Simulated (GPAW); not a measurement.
Crystal: BaTiO3 (Barioperovskite).

```
Ba Ti O
1.0
     3.98550    0.00000    0.00000
     0.00000    4.01782    0.00000
     0.00000    0.01167    4.01780
Ba Ti O
1 1 3
Direct
  0.00000 0.00000 0.00000
  0.50000 0.51240 0.51240
  0.50000 0.99184 0.50524
  0.50000 0.50524 0.99184
  0.00000 0.48740 0.48740
```

| Item | Value |
| --- | --- |
| Program | GPAW 26.7.0 |
| Task | relaxation of cell and atoms |
| Functional | PBEsol |
| Dispersion | D3(BJ) |
| Potentials or basis | PAW data sets generated in the run's folder for this functional |
| Cutoff | 800 eV |
| Basis | pw |
| k mesh | 4 × 4 × 4 |
| Occupations | fermi-dirac, width 0.05 eV |
| Spin | no spin polarisation |

At the start: pressure -5.9 GPa; volume 12.87 Å³/atom.

How do energy, volume and symmetry change on relaxing?

Over 26 steps the energy falls by 10.8 meV/atom and the volume is 12.48 Å³/atom (-3.0 %); space group Amm2 (No. 38, to 0.05 Å).

The path:
| step | energy change (eV) | largest force (eV/Å) | pressure (GPa) | volume (Å³) |
| --- | --- | --- | --- | --- |
| 1 | 0.0000 | 0.2818 | -5.86 | 64.34 |
| 2 | -0.0087 | 0.2652 | -5.33 | 64.16 |
| 3 | -0.0231 | 0.2324 | -4.30 | 63.81 |
| 4 | -0.0382 | 0.1902 | -2.81 | 63.34 |
| 5 | -0.0484 | 0.1670 | -0.99 | 62.79 |
| 6 | -0.0505 | 0.1808 | 0.88 | 62.24 |
| 7 | -0.0507 | 0.1733 | 0.85 | 62.25 |
| 8 | -0.0512 | 0.1589 | 0.77 | 62.26 |
| 9 | -0.0517 | 0.1386 | 0.66 | 62.28 |
| 10 | -0.0523 | 0.1136 | 0.53 | 62.30 |
| 11 | -0.0529 | 0.0860 | 0.38 | 62.33 |
| 12 | -0.0534 | 0.0586 | 0.22 | 62.36 |
| 13 | -0.0536 | 0.0413 | 0.06 | 62.39 |
| 14 | -0.0538 | 0.0466 | -0.10 | 62.42 |
| 15 | -0.0538 | 0.0466 | -0.10 | 62.42 |
| 16 | -0.0538 | 0.0460 | -0.10 | 62.42 |
| 17 | -0.0538 | 0.0451 | -0.09 | 62.42 |
| 18 | -0.0538 | 0.0438 | -0.09 | 62.42 |
| 19 | -0.0538 | 0.0423 | -0.08 | 62.42 |
| 20 | -0.0538 | 0.0405 | -0.07 | 62.42 |
| 21 | -0.0539 | 0.0384 | -0.06 | 62.42 |
| 22 | -0.0539 | 0.0359 | -0.04 | 62.41 |
| 23 | -0.0539 | 0.0328 | -0.03 | 62.41 |
| 24 | -0.0539 | 0.0291 | -0.01 | 62.41 |
| 25 | -0.0540 | 0.0247 | 0.01 | 62.41 |
| 26 | -0.0540 | 0.0196 | 0.03 | 62.41 |

Final structure:
```
Ba Ti O
1.0
     3.94217    0.00000    0.00000
     0.00000    3.97877   -0.00233
     0.00000    0.00923    3.97876
Ba Ti O
1 1 3
Cartesian
  0.0000 0.0197 0.0197
  1.9711 2.0593 2.0533
  1.9711 3.9387 1.9668
  1.9711 1.9782 3.9330
  0.0000 1.9616 1.9559
```

Caveat: the k mesh is coarse; the real-space grid changes only in steps as the cell moves.

The PBEsol+D3(BJ) cell relaxation behind this (5 atoms in its input) needed 17 min of wall time on one thread of Arm Neoverse V1. The host was shared with other jobs, which can slow a run.
